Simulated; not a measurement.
Structures of Ba2ZnN2: which is lowest?

Plane-wave DFT with scalar-relativistic PAW potentials, cutoff 420 eV, Γ-centred meshes chosen by cell and gap, Gaussian smearing with energies taken to zero width. Every cell was relaxed (cell and atoms) in a run of its own, within the symmetry of its start. Functional: PBE.

Relaxed structures (starts from databases or built by putting these elements on another compound's sites):
A. P-3m1, 5 atoms in the computed cell, a = 4.364 Å, c = 8.167 Å; sites (symmetry × multiplicity) Ba 3m. × 2, Zn -3m. × 1, N 3m. × 2; start: built
B. I4/mmm, 5 atoms in the computed cell, a = 4.199 Å, c = 12.957 Å; sites (symmetry × multiplicity) Ba 4mm × 4, Zn 4/mmm × 2, N 4mm × 4; start: database

Rank them by energy. Could pressure change the order?

```tsv
structure	group	E − E(lowest) (meV/atom)	V (Å³/atom)	gap on mesh (eV)
B	I4/mmm	0.0	22.85	0.54
A	P-3m1	291	26.93	0.00
```

B is lowest, 291 meV/atom under A. The lowest is also the densest of these, so pressure wouldn't bring one of the others in at first order. Other structures may lie lower than all of these, and vibrations aren't counted.

Spin-orbit coupling is left out, which matters for the bands of heavy elements.

Timing: of two timed runs behind this (PBE cell relaxation; inputs of 5 atoms), the shorter took 46 s of wall time and the longer 97 s, on 1 to 4 threads of Arm Neoverse N1 or Intel Xeon Platinum 8488C (Sapphire Rapids). The hosts were shared, so the times are rough. The program was a development build.
